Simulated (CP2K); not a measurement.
Runs of CP2K 2026.2 on Ge. Symmetry: Fd-3m, No. 227, cubic system. Conventional cell: a = 5.658 Å, b = 5.658 Å, c = 5.658 Å, α = 90.00°, β = 90.00°, γ = 90.00°. Around Ge (site symmetry -43m) lie 4 Ge at 2.45 Å. 

| task | level | potentials or basis | cell | smearing | k points reduced by the point group | NGRIDS | basis sets | potentials | hirshfeld SHAPE_FUNCTION | gap on the mesh (eV) | pressure (GPa) | relaxed volume (Å³/atom) |
| --- | --- | --- | --- | --- | --- | --- | --- | --- | --- | --- | --- | --- |
| atomic charges | r2SCAN | POTENTIAL_UZH Ge GTH-SCAN-q4; TZVP-MOLOPT-SCAN-GTH basis | as given | gaussian 0.05 eV | yes | 5 | Ge TZVP-MOLOPT-SCAN-GTH-q4 | Ge GTH-SCAN-q4 of POTENTIAL_UZH | GAUSSIAN | 0.48 | (a) | - |
| relaxation of cell and atoms | PBEsol+D3(BJ) | POTENTIAL_UZH Ge GTH-PBE-q4; TZVP-MOLOPT-PBE-GTH basis | relaxed | fermi-dirac 0.05 eV | - | 5 | Ge TZVP-MOLOPT-PBE-GTH-q4 | Ge GTH-PBE-q4 of POTENTIAL_UZH | - | none | 0.0 | 23.17 |
| relaxation of cell and atoms | LDA | GTH_POTENTIALS Ge GTH-PADE-q4; TZVP-MOLOPT-PBE-GTH basis | relaxed | fermi-dirac 0.05 eV | - | 4 | Ge TZVP-MOLOPT-PBE-GTH-q4 | Ge GTH-PADE-q4 of GTH_POTENTIALS | - | 0.24 | 0.0 | 21.73 |
| relaxation of cell and atoms | PBEsol+D4 | POTENTIAL_UZH Ge GTH-PBE-q4; TZVP-MOLOPT-PBE-GTH basis | relaxed | fermi-dirac 0.05 eV | - | 5 | Ge TZVP-MOLOPT-PBE-GTH-q4 | Ge GTH-PBE-q4 of POTENTIAL_UZH | - | none | 0.0 | 23.36 |
| band structure | LDA | GTH_POTENTIALS Ge GTH-PADE-q4; TZVP-MOLOPT-PBE-GTH basis | as given | fermi-dirac 0.05 eV | yes | 4 | Ge TZVP-MOLOPT-PBE-GTH-q4 | Ge GTH-PADE-q4 of GTH_POTENTIALS | - | none | -2.7 | - |
| band structure | PBEsol | POTENTIAL_UZH Ge GTH-PBE-q4; TZVP-MOLOPT-PBE-GTH basis | as given | fermi-dirac 0.05 eV | yes | 5 | Ge TZVP-MOLOPT-PBE-GTH-q4 | Ge GTH-PBE-q4 of POTENTIAL_UZH | - | 0.05 | (b) | - |

Alike in all rows: no spin polarisation; k mesh 8 × 8 × 8.

Task: Estimate the missing entries.

Result: (a) -3.0; (b) 3.4.

Caveats: the basis of atomic orbitals isn't converged, which shifts pressures, moduli and gaps; the potentials were made for another functional, which shifts forces and pressure (some runs); the run breaks the cell's symmetry a little (some runs); pairwise dispersion overbinds metals, which lowers pressure and volume (some runs).

A k mesh can miss the band edges, and the runs leave out spin-orbit coupling on Ge.

A gap of «none» marks a metal or a gap under the smearing width.

Runs at the PBE level aren't shown here.

Cost: 6 timed runs behind this (inputs of 2 atoms) needed 11 s to 1.9 min of wall time each (median 44 s), on one thread of Arm Neoverse V1 or Intel Xeon Platinum 8259CL (Skylake/Cascade Lake). Of these: LDA band structure, 11 s; PBEsol band structure, 12 s; LDA cell relaxation, 57 s; PBEsol+D3(BJ) cell relaxation, 86 s; PBEsol+D4 cell relaxation, 1.9 min. Launch command of the longest: `OMP_NUM_THREADS=1 cp2k.psmp -i ge_vcrelax.inp -o ge_vcrelax.out`. This isn't a like-for-like benchmark. The hosts were shared, so the times are rough.
